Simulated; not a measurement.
# NbN (P-6m2): one cell under locks on the spin (series 3), part 2 of 2

Task: run NbN (P-6m2) at one cell with the spin set up in several ways. Cell and atoms stay fixed.

DFT PBEsol+U (U = 4 eV, J = 0.5 eV on Nb d), plane waves, PAW. The steps go on from the part before.

### 3 Site moments held (series factor 0.8; the input gives the size)

input.yaml

```yaml
crystal:
  lattice:
    - [2.93999649, 0.0, 0.0]
    - [-1.46999825, 2.54611165, 0.0]
    - [0.0, 0.0, 2.7899986]
  atoms:
    - { symbol: Nb, position: [0.0, 0.0, 0.5], spin: 1.6 }
    - { symbol: "N", position: [0.6666666667, 0.3333333333, 0.0] }
basis:
  ecutwfc: 420
  ecutrho_ratio: 4
kpoints:
  mp_grid: { grid: [7, 7, 7] }
hamiltonian:
  xc: pbesol
  hubbard:
    sites:
      - { site: 0, l: d, u: 4.0, j: 0.5, starting_ns: [{ spin: up, occupation_matrix: s0up }, { spin: down, occupation_matrix: s0down }] }
    occupation_matrices:
      s0up:
        matrix:
          - [0.97, 0.0, 0.0, 0.0, 0.0]
          - [0.0, 0.02, 0.0, 0.0, 0.0]
          - [0.0, 0.0, 0.02, 0.0, 0.0]
          - [0.0, 0.0, 0.0, 0.02, 0.0]
          - [0.0, 0.0, 0.0, 0.0, 0.97]
      s0down:
        matrix:
          - [0.02, 0.0, 0.0, 0.0, 0.0]
          - [0.0, 0.02, 0.0, 0.0, 0.0]
          - [0.0, 0.0, 0.02, 0.0, 0.0]
          - [0.0, 0.0, 0.0, 0.02, 0.0]
          - [0.0, 0.0, 0.0, 0.0, 0.02]
    ns_hold: { iters: 8 }
scf:
  occupations: { method: gaussian, width: 0.05 }
  lower_state_search: "off"
  max_iter: 150
output:
  forces: true
  stress: true
  eigenvalues: true
  populations: true
  hubbard: { sites: [{ site: 0, l: d }] }
magnetization:
  spin_polarized: true
  spin_locking: { lock_spins: true }
```

The typed matrices put 0.97 on the chosen orbitals and 0.02 on the others, and are held for 8 cycles. The lock stays on to the end, so the result is a constrained state.

The run is started by

```
$ dft run input.yaml --threads 2 --pin off --max-ram 3072MiB --backend cpu --events-out ev --progress --plain --runs-dir out
```

Log:

```text
Warning: crystal.symmetry: narrowed to the stabiliser of the occupation matrices — unitary ops 12 → 4; lowered by the specified shell (site 0, l: d); largest admitted image defect 3.7e-9, smallest excluded 7.1e-1 — at a splitting's scale: the group the occupation matrices' own texture admits
Warning: output.stress: scf.convergence.dr2_threshold = 1e-7 eV (the SCF's general default) is looser than the 2e-10 eV advised for a printed stress (1e-10 eV for each atom of the cell: 2). What an SCF threshold leaves in a stress goes as its square root, and in the free energy as the threshold itself, and one threshold admits the most on a small cell: of the crystals measured, under no hybrid functional and no lock of the moments, on runs that ended without the residual-converged pass, on stresses that held no estimate of that error, the worst erred by over 100 MPa in a component at 1e-7 eV an atom and by under 5 at 1e-10. Set scf.convergence.dr2_threshold to 2e-10 eV or tighter. The threshold is an SCF's pass mark: one that does not reach it within its budget of iterations ends unconverged, or closes short of it on a stop that the run arms, and scf.convergence.dr2_threshold's page says what that costs each kind of run
Warning: output.stress: the lock of the moments that magnetization.spin_locking holds to the close lets an SCF meet its threshold on dr2 anywhere within the lock's freeze window, and the stress can move with the moments there: no threshold on dr2 bounds that. The window is the square root of the freeze energy over magnetization.spin_locking.lambda. Set magnetization.spin_locking.freeze_energy_tol to 1e-7 of magnetization.spin_locking.lambda or tighter (1e-7 eV at magnetization.spin_locking.lambda's default), and hold the SCF's own gates tight with it: the threshold on dr2 and, on a non-collinear run, whose gate on the magnetisation can be let go, scf.convergence.magnetization_residual_energy_tol, under 2e-7 eV over the cell's volume in cubic angstroms (a run under these bars is not thereby shown to hold its stress)
Warning: RAYON_NUM_THREADS=2 ignored (pool sized by the plan → 2); use --threads N
Nb: projections on atomic orbitals take those of the free atom [Ar 3d10] 4s2 4p6 4d4 5s1, of charge +0.00 (hamiltonian.pseudopotentials.projection_atoms); the dataset's partial waves leave at most 4.9e-6 of an orbital's norm unspanned inside its sphere
N: projections on atomic orbitals take those of the free atom [He] 2s2 2p3, of charge +0.00 (hamiltonian.pseudopotentials.projection_atoms); the dataset's partial waves leave at most 9.3e-9 of an orbital's norm unspanned inside its sphere
Engine: dft, x86_64-unknown-linux-gnu
Pseudopotentials: kind: paw
Pseudopotential: Nb, paw, valence charge 13, recommended cutoff 420 eV (normal), Nb.paw
Pseudopotential: N, paw, valence charge 5, recommended cutoff 420 eV (normal), N.paw
Functional definition: PBEsol
  exchange = pbesol_x
  correlation = pbesol_c
Crystal: 2 atoms, lattice volume = 20.885 Å³
Basis set: ecut = 420 eV, 405 PW (Γ), exchange–correlation on 40×40×40 points (8 copies of the dense FFT grid, shifted against one another)
Bands: 14, of which v1, the nominal top of the filled ones, is band 9 counted from 1 (8 counted from 0)
Symmetry: 4 space group operations
k-points: 64 of 343 (time reversal used)
Non-local potential: Nb, projectors of the file, l = 0: 3, l = 1: 2, l = 2: 2, l = 3: 1
Non-local potential: N, projectors of the file, l = 0: 2, l = 1: 2, l = 2: 1
PAW form: soft (Blöchl's): semilocal exchange-correlation on the pseudo side does not see the compensation charge
PAW frozen core: Nb, regenerated for the run's functional, and the local potential with it (the file was generated under x = pbe(κ = 0.804, μ = 0.2195149727645171), c = pbe(β = 0.06672455060314922))
PAW frozen core: N, regenerated for the run's functional, and the local potential with it (the file was generated under x = pbe(κ = 0.804, μ = 0.2195149727645171), c = pbe(β = 0.06672455060314922))
PAW one-centre angular grid: Nb, 590 points (default); XC on 64 Gauss nodes
PAW one-centre angular grid: N, 110 points (default); XC on 64 Gauss nodes
Initial density: superposition of atomic densities (chi_scale 0.1, normalization cell, long waves kept (reshape's long-wave potential 0.00 eV rms))
Starting moments: Σ|m| = 1.6 μB on 1 of 2 sites
Initial wavefunctions: pseudopotential atomic-orbital guess
Functional: x = pbesol(κ = 0.804, μ = 0.12345679012345678), c = pbesol(β = 0.046)
SCF iter   1: F=-4867.194847 eV  HF=-4870.421572 eV  |F-HF|=3.23e0  |Δ(HF+E_count)|=         —  Δρ=8.47e-2 (↑8.47e-2 ↓6.55e-2)  dr2=3.97e0  dr2_m=3.40e-1  M=1.169 μB ∫|m|=1.237 μB  β_m=0.30  ethr=3.10e-3  ⟨swp⟩=5.1  Hψ=8674  notcnv=0
preconditioner: auto → none  [metal: Δε(μ)=0.047 eV  Ē_g=12.853 eV  σ=0.050 eV  W_gap=0.46  n_scr=8 (ndim 8)  ℏωp=25.7 eV  f_vac=0.000  D(μ)=0.94/eV (n_scr^D=8)]
SCF iter   2: F=-4869.621591 eV  HF=-4869.600775 eV  |F-HF|=2.08e-2  |Δ(HF+E_count)|=   8.21e-1  Δρ=4.18e-2 (↑4.18e-2 ↓3.56e-2)  dr2=2.17e-1  dr2_m=1.51e-1  M=1.122 μB ∫|m|=1.383 μB  β_m=0.30  ethr=3.10e-3  ⟨swp⟩=3.0  Hψ=4254  notcnv=0  defer=89
SCF iter   3: F=-4869.723594 eV  HF=-4869.684284 eV  |F-HF|=3.93e-2  |Δ(HF+E_count)|=   8.35e-2  Δρ=2.72e-2 (↑2.72e-2 ↓2.40e-2)  dr2=7.70e-2  dr2_m=7.36e-2  M=1.184 μB ∫|m|=1.451 μB  β_m=0.55  ethr=1.20e-3  ⟨swp⟩=2.2  Hψ=3067  notcnv=0  defer=86
SCF iter   4: F=-4869.798907 eV  HF=-4869.792769 eV  |F-HF|=6.14e-3  |Δ(HF+E_count)|=   1.08e-1  Δρ=9.00e-3 (↑9.00e-3 ↓7.04e-3)  dr2=6.03e-3  dr2_m=8.39e-3  M=1.261 μB ∫|m|=1.568 μB  β_m=0.61  ethr=4.28e-4  ⟨swp⟩=2.9  Hψ=3201  notcnv=0  defer=86
SCF iter   5: F=-4869.815365 eV  HF=-4869.814479 eV  |F-HF|=8.86e-4  |Δ(HF+E_count)|=   2.17e-2  Δρ=2.00e-3 (↑1.86e-3 ↓2.00e-3)  dr2=2.20e-4  dr2_m=6.23e-4  M=1.318 μB ∫|m|=1.631 μB  β_m=0.74  ethr=3.35e-5  ⟨swp⟩=2.2  Hψ=3319  notcnv=0  defer=85
SCF iter   6: F=-4869.795079 eV  HF=-4869.795060 eV  |F-HF|=1.93e-5  |Δ(HF+E_count)|=   1.94e-2  Δρ=4.07e-4 (↑4.07e-4 ↓3.77e-4)  dr2=3.23e-5  dr2_m=2.38e-5  M=1.331 μB ∫|m|=1.644 μB  β_m=0.80  ethr=1.22e-6  ⟨swp⟩=2.1  Hψ=3118  notcnv=0  defer=82
SCF iter   7: F=-4869.794584 eV  HF=-4869.794578 eV  |F-HF|=5.99e-6  |Δ(HF+E_count)|=   4.82e-4  Δρ=1.89e-4 (↑1.89e-4 ↓1.89e-4)  dr2=4.28e-6  dr2_m=5.71e-6  M=1.337 μB ∫|m|=1.649 μB  β_m=0.82  ethr=1.79e-7  ⟨swp⟩=2.0  Hψ=2772  notcnv=0  defer=82
SCF iter   8: F=-4869.792662 eV  HF=-4869.792661 eV  |F-HF|=4.11e-7  |Δ(HF+E_count)|=   1.92e-3  Δρ=6.45e-5 (↑6.45e-5 ↓5.15e-5)  dr2=2.76e-7  dr2_m=5.70e-7  M=1.339 μB ∫|m|=1.650 μB  β_m=0.91  ethr=2.38e-8  ⟨swp⟩=2.0  Hψ=2791  notcnv=0  defer=82
SCF iter   9: F=-4869.791884 eV  HF=-4869.791884 eV  |F-HF|=6.25e-9  |Δ(HF+E_count)|=   7.77e-4  Δρ=9.81e-6 (↑9.81e-6 ↓6.59e-6)  dr2=1.51e-8  dr2_m=9.85e-9  M=1.339 μB ∫|m|=1.650 μB  β_m=0.91  ethr=5.56e-10  ⟨swp⟩=8.1  Hψ=8638  notcnv=0
Mixer restart at iter 9: flushing history
[... 16 lines left out ...]
Constraint outer step 1 at iter 25: max|Δm| = 8.19e-1 μB  λ_eff = 1.000 eV/μB²  [c0 t0: gradient δμ = -1.638e0 eV/μB]
[... 11 lines left out ...]
Constraint outer step 2 at iter 35: max|Δm| = 4.30e-1 μB  λ_eff = 1.000 eV/μB²  [c0 t0: secant δμ = -1.807e0 eV/μB]
[... 8 lines left out ...]
Constraint outer step 3 at iter 42: max|Δm| = 2.28e-2 μB  λ_eff = 1.000 eV/μB²  [c0 t0: secant δμ = -1.013e-1 eV/μB]
[... 7 lines left out ...]
Constraint outer step 4 at iter 48: max|Δm| = 1.42e-2 μB  λ_eff = 2.000 eV/μB²  (escalated)  [c0 t0: gradient δμ = -2.830e-2 eV/μB]
[... 1 line left out ...]
WARN: magnetisation constraint 0 stalled: max|Δm| = 1.42e-2 μB after 2.28e-2 (insufficient decrease); penalty doubled to λ_eff = 2.000 eV/μB² (escalation 1) — a constraint that keeps stalling ends the run as non-convergence; consider a larger constraint lambda
[... 3 lines left out ...]
SCF iter  52: F=-4869.569524 eV  HF=-4869.569524 eV  |F-HF|=3.39e-7  |Δ(HF+E_count)|=   2.55e-3  Δρ=5.87e-5 (↑5.87e-5 ↓3.66e-5)  dr2=1.14e-7  dr2_m=4.24e-7  M=1.994 μB ∫|m|=3.174 μB  β_m=0.68  ethr=1.14e-7  ⟨swp⟩=2.1  Hψ=2192  notcnv=0
SCF iter  53: F=-4869.568795 eV  HF=-4869.568795 eV  |F-HF|=2.97e-8  |Δ(HF+E_count)|=   7.28e-4  Δρ=2.41e-5 (↑2.41e-5 ↓8.97e-6)  dr2=6.34e-8  dr2_m=4.66e-8  M=1.994 μB ∫|m|=3.174 μB  β_m=0.84  ethr=5.56e-10  ⟨swp⟩=6.0  Hψ=7793  notcnv=0
SCF iter  54: F=-4869.568656 eV  HF=-4869.568655 eV  |F-HF|=3.34e-9  |Δ(HF+E_count)|=   1.40e-4  Δρ=4.49e-6 (↑4.49e-6 ↓3.08e-6)  dr2=1.06e-9  dr2_m=2.36e-9  M=1.994 μB ∫|m|=3.174 μB  ethr=3.52e-10  ⟨swp⟩=2.0  Hψ=6136  notcnv=0
Constraint outer step 5 at iter 54: max|Δm| = 8.98e-3 μB  λ_eff = 2.000 eV/μB²  [c0 t0: gradient δμ = -3.590e-2 eV/μB]
Mixer restart at iter 54: flushing history
SCF iter  55: F=-4869.568708 eV  HF=-4869.568751 eV  |F-HF|=4.31e-5  |Δ(HF+E_count)|=         —  Δρ=7.14e-4 (↑7.14e-4 ↓1.91e-4)  dr2=8.07e-5  dr2_m=3.81e-5  M=1.995 μB ∫|m|=3.183 μB  β_m=0.84  ethr=5.86e-12  ⟨swp⟩=5.4  Hψ=5808  notcnv=0
SCF iter  56: F=-4869.551862 eV  HF=-4869.552239 eV  |F-HF|=3.77e-4  |Δ(HF+E_count)|=   1.65e-2  Δρ=9.15e-4 (↑9.15e-4 ↓4.33e-4)  dr2=4.40e-4  dr2_m=1.63e-5  M=1.995 μB ∫|m|=3.176 μB  β_m=0.37  ethr=4.49e-7  ⟨swp⟩=2.3  Hψ=2864  notcnv=0  defer=1  recentre
SCF iter  57: F=-4869.562179 eV  HF=-4869.562192 eV  |F-HF|=1.33e-5  |Δ(HF+E_count)|=   9.95e-3  Δρ=3.66e-4 (↑3.66e-4 ↓7.91e-5)  dr2=2.32e-5  dr2_m=9.22e-6  M=1.995 μB ∫|m|=3.182 μB  β_m=0.51  ethr=4.49e-7  ⟨swp⟩=2.5  Hψ=2860  notcnv=0
SCF iter  58: F=-4869.556929 eV  HF=-4869.556929 eV  |F-HF|=1.79e-7  |Δ(HF+E_count)|=   5.26e-3  Δρ=4.09e-5 (↑4.09e-5 ↓2.46e-5)  dr2=5.26e-8  dr2_m=1.99e-7  M=1.995 μB ∫|m|=3.181 μB  β_m=0.67  ethr=5.56e-10  ⟨swp⟩=5.0  Hψ=8815  notcnv=0
SCF iter  59: F=-4869.556410 eV  HF=-4869.556410 eV  |F-HF|=1.89e-8  |Δ(HF+E_count)|=   5.19e-4  Δρ=1.70e-5 (↑1.70e-5 ↓6.18e-6)  dr2=3.26e-8  dr2_m=2.25e-8  M=1.995 μB ∫|m|=3.181 μB  β_m=0.83  ethr=2.92e-10  ⟨swp⟩=4.5  Hψ=6547  notcnv=0
SCF iter  60: F=-4869.556348 eV  HF=-4869.556348 eV  |F-HF|=1.97e-9  |Δ(HF+E_count)|=   6.23e-5  Δρ=3.73e-6 (↑3.73e-6 ↓2.57e-6)  dr2=1.38e-9  dr2_m=1.47e-9  M=1.995 μB ∫|m|=3.181 μB  ethr=1.81e-10  ⟨swp⟩=2.0  Hψ=6028  notcnv=0
WARN: hamiltonian.hubbard: on 1 of 2 specified blocks the occupation matrix of this SCF's result fails the test of the specified filling. At site 0 ↑ (sites count from 0 in the list of atoms of the cell that this SCF solves) the least filled combination of the orbitals specified full has occupation 0.681, and the fullest combination of the orbitals specified empty has occupation 0.741; the filling counts as kept where the first is at least 0.75 and exceeds the second by more than 0.25. The state of this SCF's result may not hold the specified filling, though these bounds can also misjudge a state that does. This warning does not say which state is lower in energy, or whether the specified filling is a self-consistent state at all; see hamiltonian.hubbard.sites[].starting_ns, Limitations, and scf.initial_density.shell_occupations in the input reference
SCF 1 converged in 60 iterations: F = -4869.556348 eV  dr2 = 1.38e-9
this state was not tested for a lower state beside it, because a magnetisation constraint still acts at the end of the SCF (magnetization_constraint; see scf.lower_state_search)
SCF converged after 60 iterations
Magnetization: 1.9947 μB (9.9973 up, 8.0027 down)
Absolute magnetization: 3.1810 μB (∫|ρ↑−ρ↓|, with the PAW one-centre terms)
Spin contamination: 0.2911 ħ² per cell (⟨S²⟩ above its minimum at these occupations)
Per-site moments (μB) at R_I (Å): [(1.5944212078806013, 0.9063007235404704), (-0.5761677541088468, 0.9063007235404704)]
--- Magnetisation constraints (ε_frz = 1.0e-4 eV) ---
  site  kind      target   achieved (μB)  |Δ|max (μB)  g (eV/μB)  λ_eff  esc  ok   flags
  0     per_site  +1.6000  +1.5944        5.58e-3      -3.63e0    2.000  1    yes
Free energy (F): -4869.556348 eV
Harris-Foulkes:  -4869.556348 eV  (|F-HF|=1.97e-9)
Internal energy: -4869.554499 eV  (E = F + TS)
E sigma→0 (E₀):  -4869.555424 eV
Entropy (-TS):   -0.001849 eV (-0.925 meV/atom)
Fermi energy:    20.165467 eV
--- Per-component energies (eV) ---
  E_band       = -0.125150
  E_kinetic    = 539.094651
  E_local      = -748.669712  (includes V_loc(G=0)·N_el)
  E_nonlocal   = 173.874637
  E_hartree    = 233.360138
  E_xc         = -237.335088
  E_vxc        = -292.990627  (∫ρ·V_xc dr)
  E_hubbard    = 2.927194  (on-site DFT+U / exact-exchange correction)
  E_vhub       = -1.095802  (the Hubbard potential's part of the band-sum identity)
  E_paw        = -3143.062826  (= ΣΔE_a)
  E_vpaw       = -131.265718  (= ΣTr[D̂ρ^β])
  E_aug_tail   = 0.000103  (compensation charges beyond the density's cutoff)
  E_constr_dc  = -5.792943  (∫m·b dr)
  E_ewald      = -1689.960407
  E_core_change = 0.216808  (= ΣΔE_core)
  E_smearing   = -0.001849  (= −TS)
  E_closure    = 0.000003  (closes the sum)
  E_penalty    = 0.020204  (constraint; not in F)
  Σ components = -4869.556348   (vs F -4869.556348, Δ=0.00e0)
--- DFT+U+J on-site energies (Liechtenstein; fll double counting; per corrected site; eV) ---
  site 0 (l=d): U=4.0000  J=0.5000  Tr N=3.9715  E_int=24.706461  E_dc=21.779268  E_U=2.927194
--- Specified on-site occupations, and those of the state reported ---
  electrons in the specified blocks: 2.1000 specified, 3.9715 found
  site 0 (l=d) ↑: largest change of an orbital's occupation 0.7206; electrons 2.0000 specified, 3.2859 found; spectral distance 1.0627
  site 0 (l=d) ↓: largest change of an orbital's occupation 0.1662; electrons 0.1000 specified, 0.6857 found; spectral distance 0.2776
--- Forces (eV/Å), atoms counted from 1 ---
  atom   1  Nb    -0.00000000     0.00000187    -0.00000000
  atom   2  N      0.00000000    -0.00000171    -0.00000000
  max |Σ_I F_I| component: 1.63e-7 eV/Å
--- Stress (GPa, compression-positive) ---
       44.451671      -0.000000       0.000000
       -0.000000      44.451797      -0.000000
        0.000000      -0.000000      49.167276
  P = ⅓ Tr σ = 46.0236 GPa (460.236 kbar)
--- Band table (eV; the first three rows and the last of 128) ---
  k-point 0 ↑: bands = ["-38.4660", "-14.0882", "-14.0479", "-14.0479", "3.1211", "12.9716", "13.7830", "13.7830", "17.9505", "20.4476", "20.4476", "22.1707", "22.1707", "22.3802"]
  k-point 1 ↑: bands = ["-38.4405", "-14.3450", "-14.0261", "-14.0261", "3.5388", "13.0131", "14.0046", "14.0046", "17.6934", "19.1322", "19.1322", "22.7160", "22.7160", "22.9654"]
  k-point 2 ↑: bands = ["-38.3934", "-14.8834", "-13.9767", "-13.9767", "4.5512", "12.2401", "14.5901", "14.5901", "17.4755", "17.4755", "18.5579", "22.3593", "22.3593", "24.3101"]
  k-point 63 ↓: bands = ["-29.7326", "-7.4306", "-6.8244", "-6.0426", "4.8424", "13.9666", "14.4341", "16.1655", "22.9741", "26.4621", "28.1231", "29.4834", "30.1137", "33.6523"]
Occupation matrices written to <dir>
--- Löwdin populations: 2 sites ---
  site symbol       q [e]    m [muB]
     0     Nb     12.3310     2.6816
     1      N      5.5986    -0.7205
  spilling = 0.003908 (of n_electrons = 18.000000)
--- Occupation matrices: 1 shell (run DFT+U table (all-electron-ortho-atomic); ε = 5.29e-3) ---
  Nb0 d_4D: site group D3h (-6m2)
  Nb0 d_4D up     Tr n = 3.2859  λ = 0.562 0.562 0.681 0.741 0.741  [2× xz 0.50 E''(1.00) | z2 1.00 A1'(1.00) | 2× x2-y2 0.50 E'(1.00)]
  Nb0 d_4D dn     Tr n = 0.6857  λ = 0.087 0.113 0.113 0.186 0.186  [z2 1.00 A1'(1.00) | 2× x2-y2 0.50 E'(1.00) | 2× xz 0.50 E''(1.00)]
  specified occupation → Nb0 d_4D up: matrix, ‖Δ‖_F = 1.1147, Tr Δ = -1.2859, displaced = 1.1613, d_λ = 1.0627; orbital distance = 1.4142
  specified occupation → Nb0 d_4D dn: matrix, ‖Δ‖_F = 0.2776, Tr Δ = -0.5857, displaced = 0.2928, d_λ = 0.2776; orbital distance = 0.0000
  Tr n, λ and their labels are of the run-group-symmetrised matrices; stabiliser: 12 of 24 elements of G0×{1,Θ} (closed), max defect 3.5e-6 at τ = 1.1e-3
```

Wall time 5.5 s (2 threads of AMD EPYC 9R45 (Zen 5), shared host); peak memory 0.38 GiB.

It ends with no gap, pressure 46.0 GPa, moments in spheres Nb 1.59; N -0.58 μB, largest force component 0.00 eV/Å, 4 symmetry operations imposed. The program reports that the typed filling wasn't kept. The constraint stalled on the way, as the log tells.

The shells' filling, with natural orbitals sorted by occupation:

| shell | channel | electrons | over 0.8 | 0.2 to 0.8 | under 0.2 |
| --- | --- | --- | --- | --- | --- |
| Nb 4d (atom 1) | up | 3.29 | 0 | 5 | 0 |
| Nb 4d (atom 1) | down | 0.69 | 0 | 0 | 5 |

### 4 Total moment locked at zero, no site moments, 0.00 μB per cell

input.yaml

```yaml
crystal:
  lattice:
    - [2.93999649, 0.0, 0.0]
    - [-1.46999825, 2.54611165, 0.0]
    - [0.0, 0.0, 2.7899986]
  atoms:
    - { symbol: Nb, position: [0.0, 0.0, 0.5] }
    - { symbol: "N", position: [0.6666666667, 0.3333333333, 0.0] }
basis:
  ecutwfc: 420
  ecutrho_ratio: 4
kpoints:
  mp_grid: { grid: [7, 7, 7] }
hamiltonian:
  xc: pbesol
  hubbard: { sites: [{ site: 0, l: d, u: 4.0, j: 0.5 }] }
scf:
  occupations: { method: gaussian, width: 0.05 }
  lower_state_search: "off"
  max_iter: 150
output:
  forces: true
  stress: true
  eigenvalues: true
  populations: true
  hubbard: { sites: [{ site: 0, l: d }] }
magnetization:
  spin_polarized: true
  initial_magnetization: 0.0
  spin_locking: { lock_magnetization: hard }
```

The lock stays on to the end, so the result is a constrained state.

The run is started by

```
$ dft run input.yaml --threads 2 --pin off --max-ram 3072MiB --backend cpu --events-out ev --progress --plain --runs-dir out
```

Log, shortened:

```text
Warning: output.stress: scf.convergence.dr2_threshold = 1e-7 eV (the SCF's general default) is looser than the 2e-10 eV advised for a printed stress (1e-10 eV for each atom of the cell: 2). What an SCF threshold leaves in a stress goes as its square root, and in the free energy as the [...]
Warning: RAYON_NUM_THREADS=2 ignored (pool sized by the plan → 2); use --threads N
Nb: projections on atomic orbitals take those of the free atom [Ar 3d10] 4s2 4p6 4d4 5s1, of charge +0.00 (hamiltonian.pseudopotentials.projection_atoms); the dataset's partial waves leave at most 4.9e-6 of an orbital's norm unspanned inside its sphere
N: projections on atomic orbitals take those of the free atom [He] 2s2 2p3, of charge +0.00 (hamiltonian.pseudopotentials.projection_atoms); the dataset's partial waves leave at most 9.3e-9 of an orbital's norm unspanned inside its sphere
[...]
[... 2 set-up lines as earlier in the session ...]
[...]
--- Stress (GPa, compression-positive) ---
        5.740749       0.000000       0.000000
        0.000000       5.740749       0.000000
        0.000000       0.000000      21.459337
  P = ⅓ Tr σ = 10.9803 GPa (109.803 kbar)
--- Band table (eV; the first three rows and the last of 64) ---
  k-point 0 ↑: bands = ["-35.6978", "-11.3082", "-11.2270", "-11.2270", "3.0421", "15.3570", "15.3570", "15.5792", "17.7049", "23.2305", "23.6512", "23.6512", "23.8721"]
[...]
Occupation matrices written to <dir>
--- Löwdin populations: 2 sites ---
  site symbol       q [e]    m [muB]
     0     Nb     12.3153     0.0000
     1      N      5.6069     0.0000
  spilling = 0.004323 (of n_electrons = 18.000000)
--- Occupation matrices: 1 shell (run DFT+U table (all-electron-ortho-atomic); ε = 9.46e-3) ---
  Nb0 d_4D: site group D3h (-6m2)
  Nb0 d_4D up     Tr n = 1.9575  λ = 0.284 0.284 0.428 0.428 0.534  [2× xz 0.50 E''(1.00) | 2× x2-y2 0.50 E'(1.00) | z2 1.00 A1'(1.00)]
  Nb0 d_4D dn     Tr n = 1.9575  λ = 0.284 0.284 0.428 0.428 0.534  [2× xz 0.50 E''(1.00) | 2× x2-y2 0.50 E'(1.00) | z2 1.00 A1'(1.00)]
  Tr n, λ and their labels are of the run-group-symmetrised matrices; stabiliser: 24 of 24 elements of G0×{1,Θ} (closed), max defect 1.9e-15 at τ = 2.0e-3
```

Wall time 0.6 s (2 threads of AMD EPYC 9R45 (Zen 5), shared host); peak memory 0.34 GiB.

End state: no gap, pressure 11.0 GPa, no moment over 0.05 μB in any sphere, largest force component 0.00 eV/Å, 12 symmetry operations imposed.

The shells' filling, with natural orbitals sorted by occupation:

| shell | channel | electrons | over 0.8 | 0.2 to 0.8 | under 0.2 |
| --- | --- | --- | --- | --- | --- |
| Nb 4d (atom 1) | up | 1.96 | 0 | 5 | 0 |
| Nb 4d (atom 1) | down | 1.96 | 0 | 5 | 0 |

### 5 All runs side by side

This closing draws on all 2 parts.

Energies count from the lowest free state and have the smearing extrapolated to zero; for held moments they are taken at the target, with the constraint's term.

| start | energy (meV/atom) | gap (eV) | pressure (GPa) | largest moment (μB) | SCF cycles | time |
| --- | --- | --- | --- | --- | --- | --- |
| ferromagnetic start, free, symmetry kept, no search (earlier series) | 0.0 | metal | 11.0 | 0.00 | 18 | 1.4 s |
| total moment held at first, then free, 1.00 μB per cell | 0.0 | metal | 11.0 | 0.00 | 20 | 1.3 s |
| total moment locked at zero, no site moments, 0.00 μB per cell [held] | 0.0 | metal | 11.0 | 0.00 | 7 | 0.6 s |
| site moments held (series factor 0.8; the input gives the size) [held] | 1483.8 | metal | 46.0 | 1.59 | 60 | 5.5 s |

The 2 free runs end within about 1 meV/atom of each other. The lock of «total moment locked at zero, no site moments, 0.00 μB per cell» costs nothing: that run ends at the energy of the lowest free state, with its moments gone, so the lock held nothing. The lowest state found need not be the ground state, and the geometry wasn't relaxed for any of them.
